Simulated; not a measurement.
All cells below were computed with PBE (plane-wave PAW, no spin polarisation, atoms fixed as given).

Question: Which of them gave these results: gap on the mesh 1.67 eV, pressure 3.1 GPa, largest force 0.39 eV/Å, largest positive Bader charge +0.27 e?
A.
Cs (420 eV, 9×9×5 mesh on the cell that ran, as a rule the primitive one, fermi-dirac 0.1 eV)
```
Cs
1.0
     2.08989    3.61980    0.00000
    -2.08989    3.61980    0.00000
     0.00000    0.00000    6.60379
Cs
2
Direct
  0.33333 0.33333 0.25000
  0.66667 0.66667 0.75000
```
B.
HgI (420 eV, 6×6×6 mesh on the cell that ran, as a rule the primitive one, fermi-dirac 0.1 eV)
```
Hg I
1.0
     0.00000    4.88243    0.00000
     4.88243    0.00000    0.00000
     2.44121    2.44121   -5.80670
Hg I
2 2
Cartesian
  2.4412 2.4412 -4.5155
  4.8824 4.8824 -1.2912
  2.4412 2.4412 -1.7973
  4.8824 4.8824 -4.0094
```
C.
ZrMo2 (420 eV, 8×8×8 mesh on the cell that ran, as a rule the primitive one, fermi-dirac 0.1 eV)
```
Zr Mo
1.0
     0.00000    3.84769    3.84769
     3.84769    0.00000    3.84769
     3.84769    3.84769    0.00000
Zr Mo
2 4
Direct
  0.00000 0.00000 0.00000
  0.25000 0.25000 0.25000
  0.62500 0.62500 0.62500
  0.12500 0.62500 0.62500
  0.62500 0.62500 0.12500
  0.62500 0.12500 0.62500
```

Answer: B. The others gave ZrMo2: no gap, -5.9 GPa; Cs: no gap, 4.8 GPa.

Origins: ZrMo2, a database entry at a rescaled volume; Cs, a known structure type with other elements, at an estimated volume; HgI, a database entry at a rescaled volume. Caveats for one or more cells: many states at the Fermi level without spin polarisation, so a magnetic state may lie lower; no spin-orbit coupling, which can shift this gap by tenths of an eV.

Cost: 3 timed runs behind this (inputs of 2 to 6 atoms) took 6.1 to 31 s of wall time each, on one thread (processor not recorded). The program was a development build.
